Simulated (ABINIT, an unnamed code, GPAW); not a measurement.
# AgAu: programs and potentials compared

```
Au Ag
1.0
     2.93517    0.00000    0.00000
    -1.46758    2.54193    0.00000
     0.00000    0.00000    4.69691
Au Ag
1 1
Direct
  0.66667 0.33333 0.00000
  0.00000 0.00000 0.50000
```

The cell comes from a database or a generator and needn't be the stable form of this composition.

Alike in all runs: task single point; functional PBEsol; k mesh 10 × 10 × 6; occupations fermi-dirac, width 0.05 eV; no spin polarisation; no spin-orbit coupling. Pressure is positive in compression and, in plane waves, holds the error of the finite cutoff.

```tsv
program and potentials	plane-wave cutoff (eV)	notes	pressure (GPa)
GPAW, PAW data sets generated for this functional	600	14 valence electrons an atom on average; this data set often lies off other programs	-3.80
unnamed code, all-electron LAPW, scalar-relativistic	-	-	-4.88
ABINIT, PseudoDojo NC SR PBEsol v0.4.1 standard	1116	19 valence electrons an atom on average	?
```

Estimate from the other rows what the run with ABINIT, PseudoDojo NC SR PBEsol v0.4.1 standard gave.

Pressure -5.12 GPa. The other rows, which needn't bracket it: pressure -4.88 to -3.80.

Wall time of the runs with 2 atoms in the input: PBEsol single point in the unnamed code, 32 s on one thread of Arm Neoverse V2. The hosts were shared, so the times are rough. The unnamed code was a development build.
